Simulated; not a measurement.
**YSi2Pd2, one cell by several methods**

```xyz
5
Lattice="-2.0625 2.0625 4.9210 2.0625 -2.0625 4.9210 2.0625 2.0625 -4.9210" Properties=species:S:1:pos:R:3 pbc="T T T"
Y     0.0000    0.0000    0.0000
Si    0.0000    0.0000    3.6908
Si    0.0000    0.0000    6.1513
Pd    0.0000    2.0625    2.4605
Pd    2.0625    0.0000    2.4605
```

Atom numbers follow the list: Y1, Si2, Si3, Pd4, Pd5.

The geometry is COD entry 1539347, unchecked; take it as a test cell. Its inner coordinates are ideal values, not refined ones.

Spin polarisation is left out, and whether a magnetic state lies lower isn't shown here.

Levels of theory: DFT, PBE, PAW with the program's default frozen-core files, scalar-relativistic; DFT, PBE, all-electron PAW with datasets made for the crystal, scalar-relativistic; DFT, PBE, all-electron LAPW, scalar-relativistic.

For PAW: a Γ-centred 9×9×12 k mesh, Fermi–Dirac smearing of 0.08 eV, cutoff 420 eV, no spin polarisation; this mesh doesn't keep the crystal's whole symmetry, which leaves small spurious terms. The crystal-made all-electron datasets (AE datasets) take a cutoff of 320 eV at this cell. LAPW targets a basis error of 0.5 meV/atom. The runs share mesh, smearing and spin set-up. Plane-wave (PAW) pressures include the program's estimate of the Pulay term.

Stress and pressure are positive in compression.

Levels count from the Fermi level.

```tsv
quantity	PAW	AE datasets	LAPW
pressure (GPa)	5.90	5.90	5.90
stress xx (GPa)	7.14	7.14	7.14
stress zz (GPa)	3.42	3.42	3.42
force on Si2, z (eV/Å)	1.435	1.438	1.437
highest filled level at Γ (eV)	-0.370	-0.370	-0.370
lowest empty level at Γ (eV)	1.795	1.794	1.794
highest filled level at P (eV)	-0.677	-0.676	-0.676
lowest empty level at P (eV)	2.580	2.578	2.578
```

PAW's pressure differs from the LAPW value by about 0.01 GPa or less. Datasets made for the crystal and LAPW share parts of one code, so their agreement isn't an independent check.

Time and hardware: 3 timed runs behind this (inputs of 5 atoms) needed 72 s to 6.6 min of wall time each, on 2 threads (processor not recorded). The program was a development build.
